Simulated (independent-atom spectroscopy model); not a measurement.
## BaZrN₂: neutron scattering length density

Material: BaZrN₂, density 5.782 g/cm³ (from a DFT-relaxed cell). Computed from tabulated neutron scattering lengths and cross sections; absorption goes as the wavelength, and magnetic scattering is left out.

Input settings:

```yaml
task: "neutron"
elements: ["Ba", "Zr", "N"]
counts: [1, 1, 2]
density: 5.782   # g/cm^3
wavelength: 4.0   # A
hydrogen: "none present"
```

Wavelength 4 Å.

```
Scattering length density                                : 4.20 × 10⁻⁶ Å⁻²
Critical q                                               : 0.0145 Å⁻¹
Absorption coefficient                                   : 0.154 cm⁻¹
Incoherent coefficient                                   : 0.0159 cm⁻¹
N × coherent cross section (no crystal structure)        : 0.430 cm⁻¹
1/e length, absorption and incoherent                    : 59.0 mm
X-ray scattering length density at Cu Kα (rₑNΣf₁, Henke) : 41.6 × 10⁻⁶ Å⁻²
```
